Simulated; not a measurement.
This script makes an equation of state with a fit of ZrPt, space group Pm-3m with the Python package of the program (0.2.0).

The script, `eos.py`:
```python
"""Bulk modulus of ZrPt from an E(V) curve."""

import dft as az
import numpy as np
from pymatgen.analysis.eos import EOS

VECTORS = np.array([
    [3.31, 0.0, 0.0],
    [0.0, 3.31, 0.0],
    [0.0, 0.0, 3.31],
])
SITES = [
    ("Zr", (0.5, 0.5, 0.5)),
    ("Pt", (0.0, 0.0, 0.0)),
]


def build(cell):
    crystal = az.Crystal(lattice=az.Lattice.of(cell))
    for symbol, position in SITES:
        crystal = crystal.atom(symbol, position)
    return crystal

# scale the volume, keep shape and fractions
volumes, energies, pressures = [], [], []
for scale in np.linspace(0.9, 1.1, 9):
    cell = VECTORS * scale ** (1 / 3)
    calc = build(cell).calculation()
    calc = calc.functional("pbe")
    calc = calc.occupations("Fermi-Dirac", width=0.15)
    calc = calc.basis(500)
    calc = calc.kpoints(7, 7, 7)
    calc = calc.stress()
    report = calc.run(threads=1, pin="off").report
    volumes.append(abs(np.linalg.det(cell)) / len(SITES))
    energies.append(report["free_energy_ev"] / len(SITES))
    pressures.append(np.trace(report["stress_gpa"]) / 3)
    print(f"V = {volumes[-1]:8.4f} A^3/atom  F = {energies[-1]:.5f} eV/atom  P = {pressures[-1]:8.3f} GPa")

for form in ["vinet", "pourier_tarantola"]:
    fit = EOS(eos_name=form).fit(volumes, energies)
    print(f"{form:18s} V0 {fit.v0:8.4f} A^3/atom  B0 {fit.b0_GPa:7.1f} GPa  B1 {fit.b1:5.2f}")
```

From its runs, with one value withheld:

| V (Å³/atom) | F less the lowest row shown (meV/atom) |
| --- | --- |
| 16.319 | 232.16 |
| 16.772 | ? |
| 17.226 | 87.66 |
| 17.679 | 43.81 |
| 18.132 | 15.83 |
| 18.586 | 1.79 |
| 19.039 | 0.00 |
| 19.492 | 8.96 |
| 19.946 | 27.34 |

What is the missing energy at 16.772 Å³ an atom?

A third-order Birch-Murnaghan fit, E = E0 + (9 V0 B0 / 16) [(t - 1)³ B' + (t - 1)² (6 - 4t)] with t = (V0/V)^(2/3), through the 8 rows shown gives V0 = 18.882 Å³, B0 = 165.3 GPa, B' = 4.35 and E0 = -0.67 meV. At V = 16.772 Å³, t = 1.08219, and the fit interpolates to 149.57 meV. The run gave 149.59 meV, a miss of 0.02 meV.

What to keep in mind:
- Spin is left out of this run.
- The mesh is modest for a metal, so energies can be off by several to tens of meV an atom and pressures by half a GPa or more; differences at equal mesh fare better.
- Pressure is positive in compression.
- Spin-orbit coupling, which matters for elements this heavy, is left out.
- At these settings the cell as given stands under about 7 GPa, so it isn't at this functional's equilibrium volume.
- The structure is a deposited one; some such entries were measured under pressure or heat, so a shift against it needn't be the functional's error alone.

Time and hardware: 10 timed runs behind this (inputs of 2 atoms) took 1 to 15 s of wall time each (median 1.2 s), on one thread (processor not recorded). The program was a development build.
